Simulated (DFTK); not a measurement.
The system is CrB2.

```
Cr B
1.0
     2.97000    0.00000    0.00000
    -1.48500    2.57210    0.00000
     0.00000    0.00000    3.07000
Cr B
1 2
Cartesian
  0.0000 0.0000 0.0000
  1.4850 0.8574 1.5350
  0.0000 1.7147 1.5350
```

Program: DFTK 0.8.2. Alike in all runs: task single point; level PBE; cell as given; k mesh 10 × 10 × 9; smearing fermi-dirac 0.05 eV.

Question: Order these runs on this cell by their pressure, lowest first.
A. potentials or basis SG15 1.2 (PBE); spin collinear, ferromagnetic start; cutoff (eV) 1225
B. potentials or basis in-house norm-conserving set (PBE, scalar relativistic); spin collinear, ferromagnetic start; cutoff (eV) 1279
C. potentials or basis dojo.nc.sr.pbe.v0_4_1.standard.upf (PBE); spin collinear, zero start; cutoff (eV) 1279

Answer: C (-8.8 GPa), B (-4.6 GPa), A (-1.1 GPa).

Caveats: a cell with one magnetic atom can't hold antiferromagnetic order, which such compounds often take (some runs).

Cost: 3 timed runs behind this (PBE single point; inputs of 3 atoms) took 3.8 to 6.9 min of wall time each, on one thread of AMD EPYC 7R43 (Zen 3) or Intel Xeon 6975P-C (Granite Rapids). Launch command: `julia --threads=1 run.jl`. The hosts were shared, so the times are rough.
